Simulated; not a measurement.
Debugging an equation of state with a fit of GdTe, space group Fm-3m (Python API).

`eos_gdte.py`:
```python
"""Bulk modulus of GdTe from an E(V) curve."""

import dft
import numpy as np
from pymatgen.analysis.eos import EOS

FILLING = "Fermi-Dirac"
SIGMA = 0.05
KMESH = (8, 8, 8)

VECTORS = np.array([
    [0.0, 3.11292873, 3.11292873],
    [3.11292873, 0.0, 3.11292873],
    [3.11292873, 3.11292873, 0.0],
])
SITES = [
    ("Gd", [0.0, 0.0, 0.0], 7),
    ("Te", [0.5, 0.5, 0.5], 0.0),
]


def build(cell):
    crystal = dft.Crystal(lattice=dft.Lattice.of(cell))
    for symbol, position, moment in SITES:
        crystal = crystal.atom(symbol, position, moment=moment or None)
    return crystal

# scale the volume, keep shape and fractions
volumes, energies, pressures = [], [], []
for scale in np.linspace(0.9, 1.1, 9):
    cell = VECTORS * scale ** (1 / 3)
    setup = (
        build(cell).calculation()
        .functional(dft.Functional.PBESOL)
        .basis(38 * dft.Ry)
        .occupations(FILLING, width=SIGMA)
        .spin("collinear")
        .pseudopotentials("ultrasoft")
        .kpoints(*KMESH)
        .stress()
    )
    report = setup.run().report
    volumes.append(abs(np.linalg.det(cell)) / len(SITES))
    energies.append(report["free_energy_ev"] / len(SITES))
    pressures.append(np.trace(report["stress_gpa"]) / 3)
    print(f"V = {volumes[-1]:8.4f} A^3/atom  F = {energies[-1]:.5f} eV/atom  P = {pressures[-1]:8.3f} GPa")

for form in ["pourier_tarantola"]:
    fit = EOS(eos_name=form).fit(volumes, energies)
    print(f"{form:18s} V0 {fit.v0:8.4f} A^3/atom  B0 {fit.b0_GPa:7.1f} GPa  B1 {fit.b1:5.2f}")
```

Output of `python eos_gdte.py`:
```text
Traceback (most recent call last):
  File "eos_gdte.py", line 38, in <module>
    .pseudopotentials("ultrasoft")
     ~~~~~~~~~~~~~~~~^^^^^^^^^^^^^
  ...
dft.errors.InputError: .pseudopotentials('ultrasoft'): not one of nc, nc_fr, paw, paw_fr, all_electron  [hamiltonian.pseudopotentials.kind]
```
(Library frames cut from the traceback.)

What is wrong, and how is it mended?

The fault: that kind of potential isn't served. The correction:

```diff
--- before
+++ after
@@ -37,3 +37,2 @@
         .spin("collinear")
-        .pseudopotentials("ultrasoft")
         .kpoints(*KMESH)
```

The mended script runs so:

Output of `python eos_gdte.py`:
```text
V =  27.1488 A^3/atom  F = -8066.18705 eV/atom  P =    4.857 GPa
V =  27.9029 A^3/atom  F = -8066.20483 eV/atom  P =    2.749 GPa
V =  28.6570 A^3/atom  F = -8066.21337 eV/atom  P =    0.925 GPa
V =  29.4112 A^3/atom  F = -8066.21392 eV/atom  P =   -0.652 GPa
V =  30.1653 A^3/atom  F = -8066.20756 eV/atom  P =   -2.015 GPa
V =  30.9194 A^3/atom  F = -8066.19524 eV/atom  P =   -3.192 GPa
V =  31.6736 A^3/atom  F = -8066.17776 eV/atom  P =   -4.207 GPa
V =  32.4277 A^3/atom  F = -8066.15586 eV/atom  P =   -5.079 GPa
V =  33.1818 A^3/atom  F = -8066.13015 eV/atom  P =   -5.828 GPa
pourier_tarantola  V0  29.0882 A^3/atom  B0    60.2 GPa  B1  4.49
```

Total energies depend on the potentials; only differences at equal settings carry meaning. Open f shells: without a Hubbard U, without spin-orbit coupling; the state reached hangs on the start and needn't be the lowest. Without U the f states sit at the Fermi level and can close a real gap. For a metal this k-point mesh is coarse: on a finer one energies can move by several to tens of meV an atom and pressures by half a GPa or more, differences at one mesh by less. Pressure is positive in compression. The structure comes from a database of computed cells and needn't be a stable or known phase. The whole script took 86 s on 1 thread of Arm Neoverse V2 (shared host), peak memory 0.64 GiB.
